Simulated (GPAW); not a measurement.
Crystal: SrNbO3.

```xyz
5
Lattice="4.0697 0.0000 0.0000 0.0000 4.0697 0.0000 0.0000 0.0000 4.0697" Properties=species:S:1:pos:R:3 pbc="T T T"
Nb    0.0000    0.0000    0.0000
Sr    2.0348    2.0348    2.0348
O     2.0348    0.0000    0.0000
O     0.0000    0.0000    2.0348
O     0.0000    2.0348    0.0000
```

The cell comes from a database or a generator and needn't be the stable form of this composition.

| Property | Result |
| --- | --- |
| Program | GPAW 26.7.0 |
| Task | relaxation of cell and atoms |
| Functional | PBEsol |
| Dispersion | D4 |
| Potentials or basis | PAW data sets generated in the run's folder for this functional |
| Cutoff | 800 eV |
| Basis | pw |
| k mesh | 6 × 6 × 6 |
| Occupations | fermi-dirac, width 0.05 eV |
| Spin | no spin polarisation |

At the start: pressure -8.9 GPa; volume 13.48 Å³/atom.

Question: Where does the relaxation end?

Answer: Over 4 steps the energy falls by 19.5 meV/atom and the volume is 12.80 Å³/atom (-5.1 %); space group Pm-3m (No. 221, to 0.05 Å).

The path:
```tsv
step	energy change (eV)	largest force (eV/Å)	pressure (GPa)	volume (Å³)
1	0.0000	0.0000	-8.91	67.40
2	-0.0224	0.0000	-7.92	66.97
3	-0.0972	0.0000	0.57	63.79
4	-0.0976	0.0000	-0.03	63.99
```

Final structure:
```
Nb Sr O
1.0
     3.99974    0.00000    0.00000
     0.00000    3.99974    0.00000
     0.00000    0.00000    3.99974
Nb Sr O
1 1 3
Direct
  0.00000 0.00000 0.00000
  0.50000 0.50000 0.50000
  0.50000 0.00000 0.00000
  0.00000 0.00000 0.50000
  0.00000 0.50000 0.00000
```

Caveat: the real-space grid changes only in steps as the cell moves; an odd number of electrons without spin polarisation forces a metal; a magnetic or distorted state may lie lower; pairwise dispersion overbinds metals, which lowers pressure and volume.

Timing: the PBEsol+D4 cell relaxation behind this (5 atoms in its input) needed 4.1 min (wall time) on one thread of AMD EPYC 7R43 (Zen 3). The host was shared with other jobs, which can slow a run.
